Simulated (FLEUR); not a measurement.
Crystal: BaBrF.

```
CELL_PARAMETERS angstrom
4.50800 0.00000 0.00000
0.00000 4.50800 0.00000
0.00000 0.00000 7.44100
ATOMIC_POSITIONS crystal
Ba 0.00000 0.50000 0.80890
Ba 0.50000 0.00000 0.19110
Br 0.00000 0.50000 0.35030
Br 0.50000 0.00000 0.64970
F 0.50000 0.50000 0.00000
F 0.00000 0.00000 0.00000
```

Base run:

```yaml
Program: FLEUR MaX-R8.1 (later development tree)
Functional: PBEsol
Potentials_or_basis: all-electron
Basis: FLAPW
Kmax: 4.1 1/bohr
k_mesh: 6 × 6 × 4
Occupations: fermi-dirac, width 0.05 eV
Spin: no spin polarisation
```

Its results: band gap on the k mesh 4.72 eV, direct.

Task: After a change of settings the same cell gave: band gap on the k mesh 5.37 eV, direct. Which change was it?
A. functional from PBEsol to r2SCAN
B. muffin-tin radii from Ba 2.57, Br 2.66, F 2.09 bohr to Ba 2.52, Br 2.66, F 2.05 bohr
C. functional from PBEsol to LDA

Result: A.

r2SCAN gives the wider gap, since meta-GGAs in the generalised Kohn-Sham scheme recover part of the derivative discontinuity.

Caveats: spin-orbit coupling is left out, which moves the levels of the heavy elements; the meta-GGA is that of a development version, with a GGA for the radial functions and cores and without core tails (some runs).

Not every run made on this cell is shown here.

Wall-clock times with 6 atoms in the input: PBEsol band structure, 3 min; LDA band structure, 3.3 min; PBEsol single point, 4.1 min; r2SCAN band structure, 5.2 min. They ran on 4 MPI ranks of various Arm Neoverse processors. Each time covers all that its run computed. The hosts were shared, so the times are rough.
